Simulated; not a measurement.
## How much do the gradients of AlHO2 depend on the method?

Cell: an entry of the Crystallography Open Database (COD), ions relaxed with PBE at fixed cell.

Space group Pnma (No. 62); a = 9.3360, b = 2.8180, c = 4.3280 Å.

```csv
site,Wyckoff,site symmetry,x,y,z
Al,4c,.m.,0.8584,0.2500,0.0488
H,4c,.m.,0.0945,0.2500,0.4214
O9,4c,.m.,0.1960,0.2500,0.6994
O13,4c,.m.,0.0549,0.2500,0.2009
```

One atom of each set is listed.

First run. The numbers come from a DFT calculation (PBE, plane waves and PAW, scalar-relativistic, 420 eV cutoff, Γ-centred 3×7×5 k-points, Fermi–Dirac smearing 0.02 eV).

```
site  V_zz (10²¹ V/m²)     η
  Al              0.63  0.73
   H              2.12  0.02
  O9             -2.44  0.63
 O13              7.32  0.11
```

Second run. The same atoms and settings, except that the functional is r2SCAN and the cutoff is 500 eV.

Question: Given the first result, estimate the second.

Answer: 

| site | V_zz | η | change of V_zz |
| --- | --- | --- | --- |
| Al | 0.62 | 0.69 | -0.01 |
| H | 2.00 | 0.03 | -0.12 |
| O9 | -2.38 | 0.61 | +0.06 |
| O13 | 7.61 | 0.10 | +0.29 |

The largest change of V_zz is on O13, from 7.32 to 7.61. In per cent, |V_zz| changes by -2 on Al, -5 on H, -2 to +4 on O (all sites that start above 0.5).

The entry's hydrogen positions were far off; the other atoms hardly move on relaxation.
For the first run: At this cell the PBE pressure is 11 GPa, so with PBE the cell would grow if it were relaxed. The entry's cell may itself be off.
For the second run: The largest force is 0.3 eV/Å, so the atoms aren't at the calculated equilibrium and relaxing them would move these values. With these PAW files V_zz is typically within 2 to 3 % of all-electron values, but misses above 10 % occur on Al.

Cost: of two timed runs behind this (inputs of 16 atoms), the shorter took 28 s of wall time and the longer 52 s, on one thread of Arm Neoverse V1. Launch command: `dft run input.yaml --threads 1 --pin off --max-ram 2560MiB --backend cpu --events-out ev --progress --plain --runs-dir out`. The hosts were shared, so the times are rough. The program was a development build.
